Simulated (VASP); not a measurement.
Runs of VASP 6.6.1 on InP. Symmetry: F-43m, No. 216, cubic system. The conventional cell has a = 5.861 Å, b = 5.861 Å, c = 5.861 Å, α = 90.00°, β = 90.00°, γ = 90.00°. Around In (site symmetry -43m) lie 4 P at 2.54 Å. P (site symmetry -43m) is surrounded by 4 In at 2.54 Å. 

```tsv
task	level	cell	k mesh	cutoff (eV)	grid for exact exchange (PRECFOCK)	exchange at q = 0	mesh quality	gap on the mesh (eV)	pressure (GPa)	relaxed volume (Å³/atom)
relaxation of the atoms	r2SCAN	atoms relaxed from: atoms moved at random, drawn with an rms of 0.15 Å	8 × 8 × 8	520	-	-	not flagged	1.17	1.6	-
relaxation of cell and atoms	r2SCAN	relaxed	8 × 8 × 8	600	-	-	not flagged	(a)	0.0	(b)
relaxation of cell and atoms	SCAN	relaxed	8 × 8 × 8	600	-	-	not flagged	0.98	0.0	25.52
relaxation of cell and atoms	SCAN0	relaxed	4 × 4 × 4	600	Fast	default	coarse	2.45	0.1	-
```

Alike in all rows: potentials or basis VASP PAW PBE potentials, release 64 (In_d, P); no spin polarisation; smearing gaussian 0.05 eV.

Question: Fill in the values left out.

Answer: (a) 1.04; (b) 25.73.

Caveats: some runs use coarse meshes; the PAW data sets were made with another functional, which shifts forces and pressure a little; spin-orbit coupling is left out, which moves the levels of the heavy elements; the relaxation stopped at its first step, so nothing moved (some runs).

A k mesh can miss the band edges, and the runs leave out spin-orbit coupling on In.

Wall times with 2 atoms in the input: r2SCAN cell relaxation, 2.4 min; SCAN0 cell relaxation, 2.9 min; SCAN cell relaxation, 3.1 min; r2SCAN relaxation, 14 min. They ran on one MPI rank of Intel Xeon 6975P-C (Granite Rapids). Launch command: `mpirun -np 1 vasp_std > vasp.out`. Each time covers all that its run computed. The hosts were shared with other jobs, which can slow a run.
